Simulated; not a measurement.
A sound run on SiNi3 (Pm-3m), parallel moments (DFT, PBE, PAW with the program's default frozen-core files, scalar-relativistic):

```yaml
crystal:
  lattice:
    - [3.542, 0.0, 0.0]
    - [0.0, 3.542, 0.0]
    - [0.0, 0.0, 3.542]
  atoms:
    - { symbol: Si, position: [0.0, 0.0, 0.0] }
    - { symbol: Ni, position: [0.0, 0.5, 0.5], spin: 1.5 }
    - { symbol: Ni, position: [0.5, 0.0, 0.5], spin: 1.5 }
    - { symbol: Ni, position: [0.5, 0.5, 0.0], spin: 1.5 }
magnetization:
  spin_polarized: true
kpoints:
  mp_grid: { grid: [7, 7, 7] }
scf:
  occupations: { method: fermi_dirac, width: 0.05 }
  lower_state_search: "off"
hamiltonian:
  xc: pbe
  pseudopotentials: { kind: paw }
output:
  forces: true
  stress: true
  eigenvalues: true
  populations: true
  write_density: true
  write_potential: true
  elf: true
  volumetric_format: npy
```

It converged in 19 iterations. The moments died out: the run ends unmagnetised. Pressure -6.05 GPa.

The input is then changed, output keys apart:

```diff
+  convergence: { dr2_threshold: 1.0e-20 }
+  max_iter: 75
```

Q: What does the program do with it?

A: Self-consistency was reached. Free energy -18156.7868 eV against -18156.7868 eV, cell moment 0.00 μB, pressure -6.05 GPa. The change did no harm here: the energy is that of the sound run to 1 meV per atom.
```
Engine: dft
Pseudopotentials: kind: paw
Pseudopotential: Si, paw, valence charge 4, recommended cutoff 420 eV (normal), Si.paw
Pseudopotential: Ni, paw, valence charge 18, recommended cutoff 420 eV (normal), Ni.paw
Functional definition: PBE
  parameter kappa = 0.804
  parameter beta = 0.06672455060314922
  exchange = pbe_x(kappa = kappa, mu = beta*pi^2/3)
  correlation = pbe_c(beta = beta)
Crystal: 4 atoms, lattice volume = 44.437 Å³
Basis set: ecut = 420 eV, 895 PW (Γ), exchange–correlation on 48×48×48 points (8 copies of the dense FFT grid, shifted against one another)
Bands: 38, of which v1, the nominal top of the filled ones, is band 29 counted from 1 (28 counted from 0)
Symmetry: 48 space group operations
Space group: Pm-3m (ITA 221), of the structure as read, at distance tolerance 3.5e-5 Å
Magnetic group: BNS 221.92 (UNI 1594), of the structure as read, at distance tolerance 3.5e-5 Å
k-points: 20 of 343
Non-local potential: Si, projectors of the file, l = 0: 2, l = 1: 2, l = 2: 2
[...]
--- Stress (GPa, compression-positive) ---
       -6.045640       0.000000       0.000000
        0.000000      -6.045640       0.000000
        0.000000       0.000000      -6.045640
  P = ⅓ Tr σ = -6.0456 GPa (-60.456 kbar)
--- Band table (eV; the first three rows and the last of 40) ---
  k-point 0 ↑: bands = ["-86.2661", "-86.2349", "-86.2349", "-46.7317", "-46.7317", "-46.7317", "-46.6829", "-46.6829", "-46.6829", "-46.5294", "-46.5294", "-46.5294", "5.1056", "12.1180", "12.9472", "12.9472", "13.4513", "13.4513", "13.4513", "15.3717", "15.3717", "15.3717", "15.9520", "15.9520", "15.9520", "16.2587", "16.2587", "16.5761", "16.8889", "16.8889", "16.8889", "21.3666", "23.0072", "2 …
  k-point 1 ↑: bands = ["-86.2647", "-86.2363", "-86.2349", "-46.7284", "-46.7284", "-46.7274", "-46.6839", "-46.6839", "-46.6831", "-46.5343", "-46.5316", "-46.5316", "5.3375", "12.0879", "12.6447", "13.1094", "13.4253", "13.4253", "13.5171", "15.0076", "15.0076", "15.3003", "15.4041", "16.0919", "16.0919", "16.2288", "16.2612", "16.4828", "16.8891", "17.3339", "17.3339", "21.7573", "22.9690", "2 …
  k-point 2 ↑: bands = ["-86.2610", "-86.2399", "-86.2349", "-46.7201", "-46.7201", "-46.7168", "-46.6872", "-46.6872", "-46.6838", "-46.5463", "-46.5365", "-46.5365", "6.0003", "10.9749", "12.7417", "13.3325", "13.3325", "13.5375", "13.6889", "14.7448", "14.7448", "15.0138", "15.1156", "15.8935", "15.8935", "15.9659", "16.1553", "16.3232", "16.8897", "18.5172", "18.5172", "21.8618", "22.8661", "2 …
  k-point 19 ↓: bands = ["-86.2462", "-86.2447", "-86.2447", "-46.7522", "-46.7512", "-46.7512", "-46.6707", "-46.6379", "-46.6379", "-46.6371", "-46.5021", "-46.5021", "8.7700", "11.9862", "12.5350", "12.5350", "13.3877", "13.3877", "13.6013", "14.7262", "14.7262", "14.8174", "15.3244", "15.5232", "15.5232", "15.7281", "15.7281", "16.3170", "16.6665", "16.7172", "16.7172", "18.2252", "20.8086", " …
--- Löwdin populations: 4 sites ---
  site symbol       q [e]    m [muB]
     0     Si      4.4156    -0.0000
     1     Ni     17.6318    -0.0000
     2     Ni     17.6318    -0.0000
     3     Ni     17.6318    -0.0000
  spilling = 0.011879 (of n_electrons = 58.000000)
```

Timing: of two timed runs behind this (inputs of 4 atoms), the shorter took 4.5 s of wall time and the longer 6 s, on 2 threads of Arm Neoverse V2. Launch command: `dft run input.yaml --threads 2 --pin off --max-ram 6144MiB --backend cpu --events-out ev --progress --plain --runs-dir out`. The hosts were shared, so the times are rough. The program was a development build.
